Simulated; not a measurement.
The system is InP.

```
CELL_PARAMETERS angstrom
4.16811 0.00000 0.00000
-2.08406 3.60969 0.00000
0.00000 0.00000 6.83999
ATOMIC_POSITIONS crystal
In 0.33333 0.66667 0.00020
In 0.66667 0.33333 0.50020
P 0.33333 0.66667 0.37480
P 0.66667 0.33333 0.87480
```

Measurements of this composition are mostly on another form, of space group No. 216.

| Item | Value |
| --- | --- |
| Program | unnamed code |
| Task | relaxation of cell and atoms |
| Functional | BLYP |
| Potentials or basis | built-in PAW |
| Cutoff | 420 eV (not typed: the program's choice for these potentials) |
| k mesh | 7 × 7 × 4 |
| Occupations | fermi-dirac, width 0.05 eV |
| Spin | no spin polarisation |

At the start: volume 25.73 Å³/atom.

**Question.** Where does the relaxation end?

**Answer.** It ends after 5 steps and the volume is 28.00 Å³/atom (+8.8 %); space group P6_3mc (No. 186, to 0.05 Å).

The path:
```tsv
step	energy change (eV)	largest force (eV/Å)	volume (Å³)
1	0.0000	0.0101	102.91
2	-0.1288	0.0088	113.22
3	-0.1307	0.0047	112.24
4	-0.1308	0.0025	112.02
5	-0.1326	0.0025	112.02
```

Final structure:
```cif
data_structure
_symmetry_space_group_name_H-M 'P 1'
_symmetry_Int_Tables_number 1
_cell_length_a 4.2850
_cell_length_b 4.2850
_cell_length_c 7.0445
_cell_angle_alpha 90.000
_cell_angle_beta 90.000
_cell_angle_gamma 120.000
_cell_volume 112.02
loop_
_atom_site_label
_atom_site_type_symbol
_atom_site_fract_x
_atom_site_fract_y
_atom_site_fract_z
_atom_site_occupancy
In1 In 0.33333 0.66667 0.00029 1
In2 In 0.66667 0.33333 0.50029 1
P1 P 0.33333 0.66667 0.37471 1
P2 P 0.66667 0.33333 0.87471 1
```

Caveat: the plane-wave basis is chosen anew once the cell has moved, so the energies of steps on either side of that aren't comparable; the PAW data sets come from PBE, with cores solved anew for the run's functional, which leaves a small shift of forces and pressure.

Timing: the BLYP cell relaxation behind this (4 atoms in its input) needed 12 s of wall time on 2 threads of Arm Neoverse V1, with a peak memory of 0.36 GiB. Command: `dft run input.yaml --threads 2 --pin off --max-ram 5120MiB --backend cpu --events-out ev --progress --plain --runs-dir out`. The host was shared with other jobs. The program was a development build.
